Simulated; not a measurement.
# Charge transition levels of the Cu on the Ga site in Al$_{3}$GaN$_{4}$, term by term

All numbers below come from an electronic-structure code, DFT PBE, scalar-relativistic, plane waves, PAW. (420 eV cutoff, 2×2×2 k-mesh, shifted by half a step, Gaussian smearing of 0.01 eV, collinear spin)

Host crystal, relaxed:

```xyz
8
Lattice="4.4386 0.0000 0.0000 0.0000 4.4386 0.0000 0.0000 0.0000 4.4386" Properties=species:S:1:pos:R:3 pbc="T T T"
Al    2.2193    2.2193    0.0000
Al    2.2193    0.0000    2.2193
Al    0.0000    2.2193    2.2193
Ga    0.0000    0.0000    0.0000
N     3.3026    3.3026    1.1361
N     3.3026    1.1361    3.3026
N     1.1361    3.3026    3.3026
N     1.1361    1.1361    1.1361
```

The Cu on the Ga site was set at (0.000, 0.000, 0.000) of the host cell, in a supercell of 32 sites (350 Å³), relaxed at fixed cell in each charge q. The host's Kohn–Sham gap is 3.30 eV and its static dielectric constant 9.1 (mean). For each charge: the supercell's free energy over the neutral one with q electrons exchanged at the valence band top, F(q) − F(0) + qE_v; the image-charge term; and the term that aligns the potential far from the defect with the host's.

```json
{"q": "+1", "F(q) − F(0) + qE_v (eV)": "-0.564", "image charge (eV)": "0.324", "alignment (eV)": "-0.016"}
{"q": "0", "F(q) − F(0) + qE_v (eV)": "0.000", "image charge (eV)": "0.000", "alignment (eV)": "0.000"}
{"q": "-1", "F(q) − F(0) + qE_v (eV)": "0.941", "image charge (eV)": "0.324", "alignment (eV)": "0.021"}
```

Task: Add the terms and find the levels between neighbouring charges, ε(q/q′) = [A(q′) − A(q)]/(q − q′), with and without the two corrections.

Result: A(q): -0.257 eV for +1, 0.000 eV for 0, 1.285 eV for -1.
```json
{"level": "(+1/0)", "corrected (eV over E_v)": "0.26", "uncorrected (eV)": "0.56"}
{"level": "(0/-1)", "corrected (eV over E_v)": "1.29", "uncorrected (eV)": "0.94"}
```

As a check, a point charge in a simple cubic cell of this volume has q²αe²/(2εL) = 0.318 q² eV (e² = 14.40 eV Å, α = 2.837, L = 7.05 Å); the shape of the real cell can change it somewhat. The term grows as q², so it pushes donor levels down and acceptor levels up. The program doubts the alignment for q = +1, -1, so levels beside it are uncertain by about that term.

Task: Which of these charges is lowest with the Fermi level at the valence band top, at mid-gap and at the conduction band bottom?

Result: The line A(q) + qE_F that lies lowest gives the charge: +1 at E_F = 0.00 eV, -1 at E_F = 1.65 eV, -1 at E_F = 3.30 eV. In charge 0, -1 the cell has partly filled levels, from a carrier spread over the host's bands, a defect level that the small cell broadens into a band, or a degenerate defect level that the symmetric start can't split, so the levels beside it are doubtful. Charges beyond those computed could lie lower near the band edges.

Task: The neutral defect forms at 4.11 eV with atoms taken from and returned to the elements. What are the formation energies at those three Fermi levels, and what share of sites would hold the defect at 1200 K with E_F at mid-gap, if the host still stood at that temperature?

Result: E_f = E_f(0) + A(q) + qE_F = 3.86, 3.75, 2.10 eV. In the dilute limit the share is exp(−E_f/k_BT) = exp(−3.747/0.1034) = 1.8×10⁻¹⁶, leaving out degeneracy and vibrational entropy. Both elements stand at their elemental potentials, a limit that the host or competing compounds often put out of reach. The small cell and the narrow Kohn–Sham gap leave errors of tenths of an eV or more, which change the share by orders of magnitude.

Timing: 8 of the runs behind this took 1.9 to 40 s of wall time each (median 16 s), on 1 to 4 threads of Arm Neoverse V1 or Intel Xeon Platinum 8488C (Sapphire Rapids), where recorded. Of these: PBE single point, 4.7 s on 4 threads; PBE relaxation (3 runs), 38 to 40 s each on 4 threads. Launch command of the longest: `dft run input.yaml --threads 4 --pin off --max-ram 10240MiB --backend cpu --events-out ev --progress --plain --runs-dir out`. Each time covers all that its run computed. Some machines were shared with other jobs. The program was a development build.
